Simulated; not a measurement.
Wanted: the native input for a run.

```yaml
Task: single point
Functional: PBE
Potentials_or_basis: all-electron LAPW, scalar-relativistic
Cutoff: 221 eV (chosen from the basis error)
Basis_error_allowed: 0.001 eV/atom
k_mesh: 9 × 9 × 9
Occupations: gaussian, width 0.013 eV
Spin: no spin polarisation
```

Crystal: ScS.

```xyz
2
Lattice="0.0000 2.5830 2.5830 2.5830 0.0000 2.5830 2.5830 2.5830 0.0000" Properties=species:S:1:pos:R:3 pbc="T T T"
Sc    2.5830    2.5830    2.5830
S     0.0000    0.0000    0.0000
```

The input as run:

input.yaml

```yaml
crystal:
  lattice:
    - [0.0, 2.583, 2.583]
    - [2.583, 0.0, 2.583]
    - [2.583, 2.583, 0.0]
  atoms:
    - { symbol: Sc, position: [0.5, 0.5, 0.5] }
    - { symbol: S, position: [0.0, 0.0, 0.0] }
kpoints:
  mp_grid: { grid: [9, 9, 9] }
scf:
  occupations: { method: gaussian, width: 0.013 }
hamiltonian:
  xc: pbe
  pseudopotentials: { kind: all_electron, lapw: { basis_error: 0.001 } }
output:
  forces: true
  stress: true
  eigenvalues: true
```

Potentials or basis: all-electron LAPW, scalar-relativistic.

Command:

```bash
$ dft run input.yaml --threads 1 --pin off --max-ram 3072MiB --backend cpu --events-out ev --progress --plain --runs-dir out
```

It gave:

```
Pressure               : 3.1 GPa
Band gap on the k mesh : none (metal or under the smearing width)
```

It took 4.6 s on 1 thread of Intel(R) Xeon(R) Platinum 8259CL CPU @ 2.50GHz (Skylake/Cascade Lake) (shared host), peak memory 0.32 GiB.
